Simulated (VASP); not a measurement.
# Rb2O in VASP: one cell, several levels of theory

Aim: gap, levels, forces and stress of Rb2O in the database structure at fixed geometry. Runs: PBE, r2SCAN. The results are then set beside those of the unnamed code for the same cell.

The runs shown are made with VASP 6.6.1. PAW datasets, plane waves. (Simulation; spin polarisation is off.)

**1. The system as given**

The cell comes from an earlier relaxation with r2SCAN in another program, then strained, with the atoms relaxed again.

The symmetry is R-3m (No. 166, trigonal); conventional cell a = 4.766 Å, c = 11.715 Å, 25.61 Å³ an atom. Rb has 4 O at 2.92–2.93 Å; O has 8 Rb at 2.92–2.93 Å.

Coordinates:

```
CELL_PARAMETERS angstrom
2.38302 1.37584 3.90512
-2.38302 1.37584 3.90512
0.00000 -2.75168 3.90512
ATOMIC_POSITIONS crystal
Rb 0.24996 0.24996 0.24996
Rb 0.75004 0.75004 0.75004
O 0.00000 0.00000 0.00000
```

**2. PBE at this geometry**

The input, INCAR:

```
ENCUT = 520.000000
SIGMA = 0.020000
EDIFF = 1.00e-07
GGA = PE
PREC = Accurate
IBRION = -1
ISIF = 2
ISMEAR = -1
NBANDS = 19
NELM = 120
NSW = 0
LASPH = .TRUE.
LCHARG = .TRUE.
LELF = .TRUE.
LWAVE = .FALSE.
LREAL = .FALSE.
```

The input, KPOINTS:

```
KPOINTS created by Atomic Simulation Environment
0
Gamma
6 6 6
0 0 0
```

The input, KPOINTS_OPT:

```
special points
9
Reciprocal
0.0000000000 0.0000000000 0.0000000000 1
0.5000000000 0.5000000000 0.5000000000 1
0.7505819632 0.2494180368 0.5000000000 1
0.5000000000 -0.2494180368 0.2494180368 1
0.5000000000 0.0000000000 0.0000000000 1
0.3747090184 -0.3747090184 0.0000000000 1
0.6252909816 0.0000000000 0.3747090184 1
0.5000000000 0.0000000000 0.5000000000 1
0.0000000000 0.5000000000 0.5000000000 1
```

The input, POSCAR:

```
Rb O
 1.0000000000000000
     2.3830235500224441    1.3758392881007757    3.9051208727065463
    -2.3830235500224441    1.3758392881007757    3.9051208727065463
    -0.0000000000000000   -2.7516785761712512    3.9051208727172209
 Rb  O
   2   1
Cartesian
 -0.0000000000000000  0.0000000000075738  2.9283761732360651
 -0.0000000000000000  0.0000000000227261  8.7869864448942501
  0.0000000000000000 -0.0000000000000000  0.0000000000000000
```

The run uses the recommended PBE PAW datasets (24 valence electrons a neutral cell).

On the command line:

```bash
mpirun -np 1 vasp_std
```

Printed to the terminal (iteration lines stand in OSZICAR):

```text
POSCAR found type information on POSCAR RbO
 POSCAR found :  2 types and       3 ions
 LDA part: xc-table for (Slater+PW92), standard interpolation
 POSCAR, INCAR and KPOINTS ok, starting setup
 FFT: planning ... GRIDC
 FFT: planning ... GRID_SOFT
 FFT: planning ... GRID
 WAVECAR not read
 entering main loop
 Start KPOINTS_OPT (optional k-point list driver)
k-point batch [1-9\9]
```

OSZICAR:

```text
N       E                     dE             d eps       ncg     rms          rms(c)
DAV:   1     0.128946480014E+03    0.12895E+03   -0.11191E+04  1216   0.113E+03
DAV:   2    -0.770404893764E+01   -0.13665E+03   -0.13208E+03  1775   0.232E+02
DAV:   3    -0.142918832422E+02   -0.65878E+01   -0.65684E+01  1645   0.494E+01
DAV:   4    -0.143808722412E+02   -0.88989E-01   -0.88940E-01  1808   0.467E+00
DAV:   5    -0.143814872884E+02   -0.61505E-03   -0.61501E-03  1612   0.438E-01    0.109E+01
DAV:   6    -0.997093472833E+01    0.44106E+01   -0.29491E+01  1297   0.218E+01    0.838E+00
DAV:   7    -0.966549443604E+01    0.30544E+00   -0.23787E+00  1345   0.696E+00    0.330E+00
DAV:   8    -0.952917521652E+01    0.13632E+00   -0.50923E-01  1468   0.376E+00    0.914E-01
DAV:   9    -0.952915617850E+01    0.19038E-04   -0.65363E-02  1414   0.103E+00    0.330E-01
DAV:  10    -0.953408854936E+01   -0.49324E-02   -0.14712E-02  1276   0.590E-01    0.129E-01
DAV:  11    -0.953453460610E+01   -0.44606E-03   -0.11675E-02  1461   0.326E-01    0.155E-01
DAV:  12    -0.953419491215E+01    0.33969E-03   -0.58449E-03  1339   0.261E-01    0.461E-02
DAV:  13    -0.953414276326E+01    0.52149E-04   -0.54475E-04  1516   0.901E-02    0.132E-02
DAV:  14    -0.953415018504E+01   -0.74218E-05   -0.30896E-05  1324   0.277E-02    0.821E-03
DAV:  15    -0.953414963452E+01    0.55052E-06   -0.13068E-05  1552   0.127E-02    0.228E-03
DAV:  16    -0.953414967840E+01   -0.43879E-07   -0.23066E-06  1359   0.552E-03    0.109E-03
DAV:  17    -0.953414961566E+01    0.62742E-07   -0.16323E-07  1032   0.176E-03
   1 F= -.95341496E+01 E0= -.95341496E+01  d E =-.667231E-13
       N       E                     dE             ncg
DAV:   1     0.135433158774E+03   -0.67949E+04      342
DAV:   2    -0.951636519739E+03   -0.10871E+04      439
DAV:   3    -0.103080925438E+04   -0.79173E+02      539
DAV:   4    -0.103229474643E+04   -0.14855E+01      476
DAV:   5    -0.103234438325E+04   -0.49637E-01      507
DAV:   6    -0.103234460140E+04   -0.21815E-03      476
DAV:   7    -0.103234460472E+04   -0.33189E-05      504
DAV:   8    -0.103234460473E+04   -0.16853E-07      356
```

The lines after F= are the extra pass for the points of KPOINTS_OPT, at fixed density; their E is not a total energy.

From OUTCAR:

```text
k-points           NKPTS =     32   k-points in BZ     NKDIM =     32   number of bands    NBANDS=     19

   NELECT =      24.0000    total number of electrons

   dimension x,y,z NGX =    36 NGY =   36 NGZ =   36
   dimension x,y,z NGXF=    72 NGYF=   72 NGZF=   72

  energy-cutoff  :      520.00
  volume of cell :       76.82
      direct lattice vectors                 reciprocal lattice vectors
     2.383023550  1.375839288  3.905120873     0.209817482  0.121138180  0.085358007
    -2.383023550  1.375839288  3.905120873    -0.209817482  0.121138180  0.085358007
     0.000000000 -2.751678576  3.905120873     0.000000000 -0.242276359  0.085358007

 k-points in reciprocal lattice and weights: KPOINTS created by Atomic Simulation Env
   0.00000000  0.00000000  0.00000000       0.005
   0.16666667  0.00000000  0.00000000       0.028
   0.33333333 -0.00000000  0.00000000       0.028
   0.50000000 -0.00000000  0.00000000       0.014
   0.16666667  0.16666667  0.00000000       0.028
   0.33333333  0.16666667  0.00000000       0.056
   0.50000000  0.16666667 -0.00000000       0.056
  -0.33333333  0.16666667  0.00000000       0.056
[... 24 more k-points ...]

 E-fermi :   1.6125

 k-point     1 :       0.0000    0.0000    0.0000
  band No.  band energies     occupation
      1     -25.7930      2.00000
      2     -25.2990      2.00000
      3     -13.3385      2.00000
      4     -10.1431      2.00000
      5     -10.1347      2.00000
      6     -10.1347      2.00000
      7      -9.1498      2.00000
      8      -9.1498      2.00000
      9      -9.1467      2.00000
     10       0.3972      2.00000
     11       0.4023      2.00000
     12       0.4023      2.00000
     13       2.5499      0.00000
     14       5.5603      0.00000
     15       5.5603      0.00000
     16       7.0288      0.00000
     17       7.0574      0.00000
     18       7.0574      0.00000
     19      12.8545      0.00000

 k-point     2 :       0.1667    0.0000    0.0000
  band No.  band energies     occupation
      1     -25.7584      2.00000
      2     -25.3307      2.00000
      3     -13.3839      2.00000
      4     -10.1115      2.00000
      5     -10.0925      2.00000
      6     -10.0861      2.00000
      7      -9.2363      2.00000
      8      -9.2342      2.00000
      9      -9.1847      2.00000
     10       0.3826      2.00000
     11       0.4918      2.00000
     12       0.4963      2.00000
     13       3.2218      0.00000
     14       5.8300      0.00000
     15       5.8351      0.00000
     16       6.6406      0.00000
     17       7.2663      0.00000
     18       7.2881      0.00000
     19      12.2211      0.00000

 k-point     3 :       0.3333   -0.0000    0.0000
  band No.  band energies     occupation
      1     -25.6652      2.00000
      2     -25.4184      2.00000
      3     -13.4785      2.00000
      4      -9.9872      2.00000
      5      -9.9469      2.00000
      6      -9.9421      2.00000
      7      -9.4549      2.00000
      8      -9.4545      2.00000
      9      -9.3332      2.00000
     10       0.5798      2.00000
     11       0.6881      2.00000
     12       0.6925      2.00000
     13       4.2502      0.00000
     14       6.5083      0.00000
     15       6.5265      0.00000
     16       6.5304      0.00000
     17       7.9568      0.00000
     18       7.9703      0.00000
     19      10.3558      0.00000

 k-point     4 :       0.5000   -0.0000    0.0000
  band No.  band energies     occupation
      1     -25.5412      2.00000
      2     -25.5395      2.00000
      3     -13.5273      2.00000
      4      -9.8469      2.00000
      5      -9.7322      2.00000
      6      -9.7283      2.00000
      7      -9.7061      2.00000
      8      -9.7055      2.00000
      9      -9.4865      2.00000
     10       0.7467      2.00000
     11       0.7907      2.00000
     12       0.7951      2.00000
     13       4.5513      0.00000
     14       7.0061      0.00000
     15       7.0225      0.00000
     16       7.0335      0.00000
     17       8.8963      0.00000
     18       8.9068      0.00000
     19       9.2627      0.00000

[... the tables of k-points 5 to 32 left out ...]

  Total        0.7206156      0.7206156      0.7063537      0.0000000     -0.0000000      0.0000000
  in kB       15.0290815     15.0290815     14.7316384      0.0000000     -0.0000000      0.0000000
  external PRESSURE =      14.9299338 kB  Pullay stress =       0.0000000 kB

 POSITION                                       TOTAL-FORCE (eV/Angst)
 -----------------------------------------------------------------------------------
      0.00000      0.00000      2.92838         0.000000     -0.000000     -0.000168
      0.00000      0.00000      8.78699         0.000000      0.000000      0.000168
      0.00000      0.00000      0.00000        -0.000000      0.000000     -0.000000
 -----------------------------------------------------------------------------------
    total drift:                                0.000000     -0.000000     -0.000000

  FREE ENERGIE OF THE ION-ELECTRON SYSTEM (eV)
  ---------------------------------------------------
  free  energy   TOTEN  =        -9.5341496157 eV

  energy  without entropy=       -9.5341496157  energy(sigma->0) =       -9.53414962
```

Hardware: 1 MPI rank of Intel Xeon Platinum 8488C, shared host.

The levels at the points of KPOINTS_OPT are read from vasprun.xml.

Levels at the named points, in eV from the top of band v (v: the last filled band by count, c: the next):

| point | v−1 | v | c | c+1 |
| --- | --- | --- | --- | --- |
| Γ | -0.66 | -0.66 | 1.49 | 4.50 |
| T | -0.27 | -0.27 | 3.49 | 5.94 |
| H_2 | -0.32 | -0.04 | 3.05 | 5.41 |
| H_0 | -0.32 | -0.04 | 3.05 | 5.41 |
| L | -0.27 | -0.27 | 3.49 | 5.94 |
| S_0 | -0.11 | -0.09 | 2.94 | 5.46 |
| S_2 | -0.11 | -0.09 | 2.94 | 5.46 |

The PBE gap is 1.49 eV and indirect (F to Γ), with 2.15 eV as the least direct one. Pressure: 1.49 GPa; the forces vanish within 0.01 eV/Å.

Axes a, b and c in the maps are those of this run's conventional cell (a, b, c = 4.766, 4.766, 11.715 Å).

Density in a lattice plane of the grid's cell (edges 4.77 and 11.72 Å, at 0.000 of the third edge), which holds Rb and O.

Values in e/Å³, 12 rows by 6 columns:
```
0.38 0.13 0.06 0.12 0.06 0.13
0.68 0.20 0.03 0.03 0.03 0.20
2.06 1.22 0.06 0.04 0.06 1.22
0.72 0.20 0.06 0.11 0.06 0.20
0.01 0.02 0.06 0.13 0.06 0.02
0.00 0.01 0.03 0.06 0.03 0.01
0.01 0.02 0.06 0.13 0.06 0.02
0.72 0.20 0.06 0.11 0.06 0.20
2.06 1.22 0.06 0.04 0.06 1.22
0.68 0.20 0.03 0.03 0.03 0.20
0.38 0.13 0.06 0.12 0.06 0.13
7.96 0.76 0.06 0.06 0.06 0.76
```
Columns run along the first of these edges and rows up along the second, over one cell in 6 and 12 even steps from the bottom left corner. Atoms in the plane (fractional): Rb at (0.00, 0.25), Rb at (0.00, 0.75), O at (0.00, 0.00).

ELF in the same plane.

Ten even steps from ' ' (0.01) to '@' (0.85):
```
@@@@**    ::    **@@
----..  ::==::  ..--
==--..    ..    ..--
@@@@%%..      ..%%@@
==%%@@..  ::  ..@@%%
@@@@##  ..::..  ##@@
%%**..          ..**
                    
          ..        
                    
          ..        
                    
%%**..          ..**
@@@@##  ..::..  ##@@
==%%@@..  ::  ..@@%%
@@@@%%..      ..%%@@
==--..    ..    ..--
----..  ::==::  ..--
@@@@**    ::    **@@
--@@%%..      ..%%@@
```
Columns run along the first of these edges and rows up along the second, over one cell in 10 and 20 even steps from the bottom left corner. Atoms in the plane (fractional): Rb at (0.00, 0.25), Rb at (0.00, 0.75), O at (0.00, 0.00).

Both are smooth fields of the valence electrons: close to the nuclei they are not physical.

Maxima of ELF outside the ion cores: 0.83 in the shell around O, 0.6 Å from O.

**3. r2SCAN**

The input, INCAR:

```
ENCUT = 520.000000
SIGMA = 0.010000
EDIFF = 1.00e-07
ALGO = Normal
METAGGA = R2SCAN
PREC = Accurate
IBRION = -1
ISIF = 2
ISMEAR = 0
NBANDS = 19
NELM = 120
NSW = 0
LASPH = .TRUE.
LCHARG = .FALSE.
LWAVE = .FALSE.
LREAL = .FALSE.
```

KPOINTS is that of step 2.

KPOINTS_OPT is that of step 2.

POSCAR is that of step 2.

On the command line:

```bash
mpirun -np 1 vasp_std
```

Standard output, without the iteration lines:

```text
POSCAR found type information on POSCAR RbO
 POSCAR found :  2 types and       3 ions
 -----------------------------------------------------------------------------
|                                                                             |
|                                                                             |
|     You enforced a specific xc type in the INCAR file but a different       |
|     I HOPE YOU KNOW WHAT YOU ARE DOING!                                     |
|                                                                             |
 -----------------------------------------------------------------------------

 LDA part: xc-table for (None), standard interpolation
 POSCAR, INCAR and KPOINTS ok, starting setup
 FFT: planning ... GRIDC
 FFT: planning ... GRID_SOFT
 FFT: planning ... GRID
 WAVECAR not read
 entering main loop
 Start KPOINTS_OPT (optional k-point list driver)
k-point batch [1-9\9]
```

OSZICAR:

```text
N       E                     dE             d eps       ncg     rms          rms(c)
DAV:   1     0.963532444520E+02    0.96353E+02   -0.11428E+04  1216   0.115E+03
DAV:   2    -0.428968835055E+02   -0.13925E+03   -0.13455E+03  1778   0.238E+02
DAV:   3    -0.500705314932E+02   -0.71736E+01   -0.71480E+01  1720   0.517E+01
DAV:   4    -0.501775185859E+02   -0.10699E+00   -0.10691E+00  1835   0.506E+00
DAV:   5    -0.501783423571E+02   -0.82377E-03   -0.82367E-03  1615   0.487E-01    0.976E+00
DAV:   6    -0.369685139485E+02    0.13210E+02   -0.16540E+01  1396   0.201E+01    0.527E+00
DAV:   7    -0.370615889176E+02   -0.93075E-01   -0.88008E-01  1602   0.594E+00    0.312E+00
DAV:   8    -0.370515686043E+02    0.10020E-01   -0.51694E-01  1273   0.434E+00    0.105E+00
DAV:   9    -0.370441739983E+02    0.73946E-02   -0.49402E-01  1418   0.231E+00    0.772E-01
DAV:  10    -0.370395349865E+02    0.46390E-02   -0.26584E-01  1383   0.167E+00    0.580E-01
DAV:  11    -0.370325937722E+02    0.69412E-02   -0.32029E-02  1312   0.714E-01    0.171E-01
DAV:  12    -0.370320161809E+02    0.57759E-03   -0.55821E-03  1356   0.290E-01    0.391E-02
DAV:  13    -0.370320566984E+02   -0.40518E-04   -0.76189E-04  1367   0.116E-01    0.427E-02
DAV:  14    -0.370320288764E+02    0.27822E-04   -0.42139E-04  1452   0.669E-02    0.170E-02
DAV:  15    -0.370320274177E+02    0.14587E-05   -0.11520E-05  1486   0.167E-02    0.131E-02
DAV:  16    -0.370320239747E+02    0.34429E-05   -0.23322E-05  1348   0.165E-02    0.541E-04
DAV:  17    -0.370320237695E+02    0.20518E-06   -0.54696E-07  1433   0.403E-03    0.578E-04
DAV:  18    -0.370320237518E+02    0.17713E-07   -0.54777E-08   733   0.913E-04
   1 F= -.37032024E+02 E0= -.37032024E+02  d E =-.662821E-14
       N       E                     dE             ncg
DAV:   1     0.353456080940E+02   -0.68950E+04      342
DAV:   2    -0.109284122557E+04   -0.11282E+04      439
DAV:   3    -0.117290492612E+04   -0.80064E+02      539
DAV:   4    -0.117405980113E+04   -0.11549E+01      481
DAV:   5    -0.117407089919E+04   -0.11098E-01      499
DAV:   6    -0.117407098990E+04   -0.90706E-04      484
DAV:   7    -0.117407099116E+04   -0.12671E-05      515
DAV:   8    -0.117407099117E+04   -0.78608E-08      372
```

From OUTCAR:

```text
k-points           NKPTS =     32   k-points in BZ     NKDIM =     32   number of bands    NBANDS=     19

   NELECT =      24.0000    total number of electrons

   dimension x,y,z NGX =    36 NGY =   36 NGZ =   36
   dimension x,y,z NGXF=    72 NGYF=   72 NGZF=   72

  energy-cutoff  :      520.00
  volume of cell :       76.82
      direct lattice vectors                 reciprocal lattice vectors
     2.383023550  1.375839288  3.905120873     0.209817482  0.121138180  0.085358007
    -2.383023550  1.375839288  3.905120873    -0.209817482  0.121138180  0.085358007
     0.000000000 -2.751678576  3.905120873     0.000000000 -0.242276359  0.085358007

 k-points in reciprocal lattice and weights: KPOINTS created by Atomic Simulation Env
   0.00000000  0.00000000  0.00000000       0.005
   0.16666667  0.00000000  0.00000000       0.028
   0.33333333 -0.00000000  0.00000000       0.028
   0.50000000 -0.00000000  0.00000000       0.014
   0.16666667  0.16666667  0.00000000       0.028
   0.33333333  0.16666667  0.00000000       0.056
   0.50000000  0.16666667 -0.00000000       0.056
  -0.33333333  0.16666667  0.00000000       0.056
[... 24 more k-points ...]

 E-fermi :   0.8933

 k-point     1 :       0.0000    0.0000    0.0000
  band No.  band energies     occupation
      1     -26.9693      2.00000
      2     -26.4628      2.00000
      3     -14.5091      2.00000
      4     -10.7696      2.00000
      5     -10.7610      2.00000
      6     -10.7610      2.00000
      7      -9.7731      2.00000
      8      -9.7731      2.00000
      9      -9.7702      2.00000
     10       0.1843      2.00000
     11       0.1895      2.00000
     12       0.1895      2.00000
     13       2.6738      0.00000
     14       5.8185      0.00000
     15       5.8185      0.00000
     16       7.2490      0.00000
     17       7.2797      0.00000
     18       7.2797      0.00000
     19      13.0536      0.00000

 k-point     2 :       0.1667    0.0000    0.0000
  band No.  band energies     occupation
      1     -26.9338      2.00000
      2     -26.4953      2.00000
      3     -14.5511      2.00000
      4     -10.7368      2.00000
      5     -10.7183      2.00000
      6     -10.7117      2.00000
      7      -9.8592      2.00000
      8      -9.8572      2.00000
      9      -9.8105      2.00000
     10       0.1876      2.00000
     11       0.2775      2.00000
     12       0.2820      2.00000
     13       3.3134      0.00000
     14       6.0840      0.00000
     15       6.0899      0.00000
     16       6.8539      0.00000
     17       7.5064      0.00000
     18       7.5293      0.00000
     19      12.6381      0.00000

 k-point     3 :       0.3333   -0.0000    0.0000
  band No.  band energies     occupation
      1     -26.8381      2.00000
      2     -26.5851      2.00000
      3     -14.6384      2.00000
      4     -10.6111      2.00000
      5     -10.5713      2.00000
      6     -10.5663      2.00000
      7     -10.0772      2.00000
      8     -10.0770      2.00000
      9      -9.9634      2.00000
     10       0.3871      2.00000
     11       0.4704      2.00000
     12       0.4748      2.00000
     13       4.2394      0.00000
     14       6.7460      0.00000
     15       6.7663      0.00000
     16       6.8412      0.00000
     17       8.2530      0.00000
     18       8.2663      0.00000
     19      10.8156      0.00000

 k-point     4 :       0.5000   -0.0000    0.0000
  band No.  band energies     occupation
      1     -26.7112      2.00000
      2     -26.7091      2.00000
      3     -14.6834      2.00000
      4     -10.4671      2.00000
      5     -10.3543      2.00000
      6     -10.3501      2.00000
      7     -10.3298      2.00000
      8     -10.3291      2.00000
      9     -10.1220      2.00000
     10       0.5482      2.00000
     11       0.5711      2.00000
     12       0.5755      2.00000
     13       4.4751      0.00000
     14       7.2219      0.00000
     15       7.2513      0.00000
     16       7.4353      0.00000
     17       9.2666      0.00000
     18       9.2769      0.00000
     19       9.6372      0.00000

[... the tables of k-points 5 to 32 left out ...]

  Total        0.0726807      0.0726807      0.0550578      0.0000000     -0.0000000      0.0000000
  in kB        1.5158212      1.5158212      1.1482798      0.0000000     -0.0000000      0.0000000
  external PRESSURE =       1.3933074 kB  Pullay stress =       0.0000000 kB

 POSITION                                       TOTAL-FORCE (eV/Angst)
 -----------------------------------------------------------------------------------
      0.00000      0.00000      2.92838         0.000000     -0.000000     -0.000196
      0.00000      0.00000      8.78699         0.000000      0.000000      0.000196
      0.00000      0.00000      0.00000        -0.000000     -0.000000      0.000000
 -----------------------------------------------------------------------------------
    total drift:                                0.000000     -0.000000     -0.000000

  FREE ENERGIE OF THE ION-ELECTRON SYSTEM (eV)
  ---------------------------------------------------
  free  energy   TOTEN  =       -37.0320237518 eV

  energy  without entropy=      -37.0320237518  energy(sigma->0) =      -37.03202375
```

Hardware: 1 MPI rank of Intel Xeon Platinum 8488C, shared host.

The levels at the points of KPOINTS_OPT are read from vasprun.xml.

Levels at the named points, in eV from the top of band v (v: the last filled band by count, c: the next):

| point | v−1 | v | c | c+1 |
| --- | --- | --- | --- | --- |
| Γ | -0.66 | -0.66 | 1.83 | 4.97 |
| T | -0.27 | -0.27 | 3.64 | 6.39 |
| H_2 | -0.30 | -0.04 | 3.18 | 5.97 |
| H_0 | -0.30 | -0.04 | 3.18 | 5.97 |
| L | -0.27 | -0.27 | 3.63 | 6.38 |
| S_0 | -0.10 | -0.09 | 3.10 | 6.04 |
| S_2 | -0.10 | -0.09 | 3.10 | 6.04 |

r2SCAN gives an indirect gap of 1.83 eV, from F to Γ; the least direct gap is 2.48 eV. Pressure: 0.14 GPa; the forces vanish within 0.01 eV/Å.

**4. Summary**

| level | gap (eV) | pressure (GPa) | unnamed code: gap (eV) | unnamed code: pressure (GPa) |
| --- | --- | --- | --- | --- |
| PBE | 1.49 | 1.49 | 1.49 | 1.37 |
| r2SCAN | 1.83 | 0.14 | 1.82 | 0.01 |

What this shows: The gap runs from 1.49 eV (PBE) to 1.83 eV (r2SCAN). The pressure is highest with PBE (1.5 GPa) and lowest with r2SCAN (0.1 GPa), which orders the cells that they would relax to. The two programs agree on the gap within 0.02 eV, far less than the spread between functionals. Each program uses its own PAW datasets and cutoff.

Wall times with 3 atoms in the input: PBE single point, 52 s; r2SCAN single point, 2.8 min. They ran on one MPI rank of Intel Xeon Platinum 8488C. The times give a sense of scale, and aren't a controlled comparison. The machines were shared with other jobs, which can slow a run.
